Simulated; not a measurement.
Relaxed bulk HgBr2, space group Cmc2_1 (No. 36):

```
Hg Br
1.0
     2.24676   -3.46309    0.00000
     2.24676    3.46309    0.00000
     0.00000    0.00000   12.47215
Hg Br
2 4
Direct
  0.83777 0.16223 0.49586
  0.16223 0.83777 0.99586
  0.10968 0.89032 0.36340
  0.89032 0.10968 0.86340
  0.43376 0.56624 0.12873
  0.56624 0.43376 0.62873
```

Miller indices refer to the conventional cell of Cmc2_1 (No. 36), a = 4.494 Å, b = 6.926 Å, c = 12.472 Å, α = 90.00°, β = 90.00°, γ = 90.00°. The bulk's gap is 2.18 eV.

The (001) slab of 12 planes, 22.0 Å thick with 15 Å of vacuum as cut; outer planes Br (top) and Br (bottom).

Method: DFT PBE+D3(BJ), scalar-relativistic, plane waves, PAW. Plane waves to 420 eV, a k mesh through Γ of 7×7×1 on the computed 12-atom cell and Gaussian smearing (0.05 eV); no spin polarisation. The cell repeats along c with a dipole correction in the vacuum.

Results for the relaxed slab:

```json
{
  "Surface energy (mean of both faces)": "0.10 J/m²",
  "Gap of the slab on the mesh": "2.21 eV",
  "Dipole of the slab along +c, per cell": "0.0176 e·Å"
}
```

Relaxation lowers the energy by 0.000 J/m² a face; the largest move is 0.021 Å.

```tsv
plane (bottom to top)	atoms	spacing to next, bulk (Å)	relaxed (Å)	change (%)
1	Br	1.657	1.665	+0.5
2	Hg	1.652	1.661	+0.5
3	Br	2.927	2.929	+0.1
4	Br	1.657	1.652	-0.3
5	Hg	1.652	1.656	+0.2
6	Br	2.927	2.931	+0.1
7	Br	1.657	1.652	-0.3
8	Hg	1.652	1.656	+0.3
9	Br	2.927	2.929	+0.1
10	Br	1.657	1.658	0.0
11	Hg	1.652	1.666	+0.9
12	Br
```

Slabs this thin can still miss converged surface energies by a few hundredths of a J/m² and work functions by about a tenth of an eV.

Spin-orbit coupling is left out, which matters for the bands of heavy elements. An odd k mesh misses the midpoints of the zone's edges, so a slab's gap and band edges read on it can be off.

Worked out: the slab's 12 atoms lie 0.195 eV above the same atoms in the bulk. Shared over two faces of 15.56 Å² this is 6.3 meV/Å², and 1 eV/Å² is 16.02 J/m², which gives 0.10 J/m². The cut crosses no short bond: it runs through the gap between layers, which is why it costs little. The faces differ by 0.20 eV because the slab carries a dipole: a dipole layer of p per area A shifts the vacuum level by e·p/(ε0·A) = 180.95 V·Å × 0.0176 e·Å / 15.56 Å² = 0.20 eV.

The slab behaves as a stack of neutral Br–Hg–Br layers built from nearly linear HgBr2 molecules. Cleavage leaves these closed-shell units intact, so there are no dangling bonds to drive a reconstruction. The two outer layers thicken slightly while the inner ones keep their bulk thickness, and the gaps between layers hardly change. This suggests a small tilt or stretch of the surface molecules after they lose neighbours on one side.

The dipole is allowed by the polar c axis, which makes the two faces inequivalent. It stays small because mercury sits almost midway between its bromine planes, so the contributions of the two Hg–Br bonds along c nearly cancel.

The slab's gap of 2.21 eV is too close to the bulk value to demonstrate confinement. Both gaps would imply visible absorption, whereas HgBr2 is colourless; the likely cause is the underestimation of band gaps by semilocal Kohn–Sham eigenvalues. A single thickness does not show whether the dipole saturates or grows with added layers.

Wall time of the runs, where recorded: PBE+D3(BJ) cell relaxation (6 atoms), 31 s; PBE+D3(BJ) single point (2 runs, 6 to 12 atoms), 34 to 49 s each; PBE+D3(BJ) relaxation (12 atoms), 83 s. They ran on 4 threads of Arm Neoverse V1. Launch command: `dft run input.yaml --threads 4 --pin off --max-ram 10240MiB --backend cpu --events-out ev --progress --plain --runs-dir out`. Each time covers all that its run computed. The hosts were shared, so the times are rough. The program was a development build.
